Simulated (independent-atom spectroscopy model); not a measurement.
# Microprobe k-ratios of NaYSe₂

Material: NaYSe₂, density 4.395 g/cm³ (from a DFT-relaxed cell). Simulated microprobe data: single-scattering Monte Carlo (8000 tracks, Dirac elastic cross sections, Joy-Luo stopping), k-ratios against notional pure-element standards, absorption on the way out, no fluorescence or Coster-Kronig feeding. H to Be give no line.

Beam 20 keV at normal incidence, take-off angle 40°.

```csv
line,mass share (%),k-ratio,k / mass fraction,escaping fraction,mean depth (nm)
Na Kα,8.5,0.0536,0.63,0.40,690
Y Lα,32.9,0.190,0.58,0.42,660
Se Lα,58.5,0.479,0.82,0.54,680
```

Run: 0.87 s of CPU time on 1 thread of Intel(R) Xeon(R) Processor @ 2.60GHz (shared host), peak memory 0.87 GiB. The time includes the standards where they had not yet been cached.
